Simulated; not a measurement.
Runs of the program on SnAs. Symmetry: Fm-3m, No. 225, cubic system. The conventional cell has a = 5.681 Å, b = 5.681 Å, c = 5.681 Å, α = 90.00°, β = 90.00°, γ = 90.00°. Sn (site symmetry m-3m) is surrounded by 6 As at 2.84 Å. Around As (site symmetry m-3m) lie 6 Sn at 2.84 Å.

```tsv
task	level	cell	smearing	gap on the mesh (eV)	pressure (GPa)	relaxed volume (Å³/atom)
relaxation of cell and atoms	revPBE+D3(BJ)	relaxed	fermi-dirac 0.05 eV	-	0.0	(c)
relaxation of cell and atoms	BLYP+D3(BJ)	relaxed	fermi-dirac 0.05 eV	-	0.0	(b)
relaxation of cell and atoms	PBEsol+D3(BJ)	relaxed	fermi-dirac 0.05 eV	-	0.0	22.46
relaxation of cell and atoms	BLYP+D4	relaxed	fermi-dirac 0.05 eV	-	0.0	24.26
single point	PBE	as given	gaussian 0.029 eV	none	4.9	-
relaxation of cell and atoms	PBEsol+D4	relaxed	fermi-dirac 0.05 eV	-	0.0	22.79
relaxation of cell and atoms	RPBE+D3(BJ)	relaxed	fermi-dirac 0.05 eV	-	0.0	(a)
relaxation of cell and atoms	RPBE+D4	relaxed	fermi-dirac 0.05 eV	none	0.0	23.07
```

Alike in all rows: potentials or basis built-in PAW; no spin polarisation; k mesh 8 × 8 × 8; cutoff (eV) 420.

Task: Fill in the values left out.

Result: (a) 19.73; (b) 23.93; (c) 23.03.

Caveats: the plane-wave basis is chosen anew once the cell has moved, so the energies of steps on either side of that aren't comparable (some runs); the PAW data sets come from PBE, with cores solved anew for the run's functional, which leaves a small shift of forces and pressure (some runs); the volume moved by -14 % from the deposited cell, more than functionals usually miss (some runs); pairwise dispersion overbinds metals, which lowers pressure and volume (some runs).

A k mesh can miss the band edges, and the runs leave out spin-orbit coupling on As, Sn.

A gap of «none» marks a metal or a gap under the smearing width.

Time and hardware: 8 timed runs behind this (inputs of 2 atoms) took 0.85 to 4.4 s of wall time each (median 3.5 s), on 2 threads of Arm Neoverse V1. For example: PBE single point, 0.85 s; RPBE+D3(BJ) cell relaxation, 2.5 s; PBEsol+D4 cell relaxation, 3.1 s; RPBE+D4 cell relaxation, 4 s; BLYP+D4 cell relaxation, 4.1 s; BLYP+D3(BJ) cell relaxation, 4.4 s. This isn't a like-for-like benchmark. The hosts were shared with other jobs. The program was a development build.
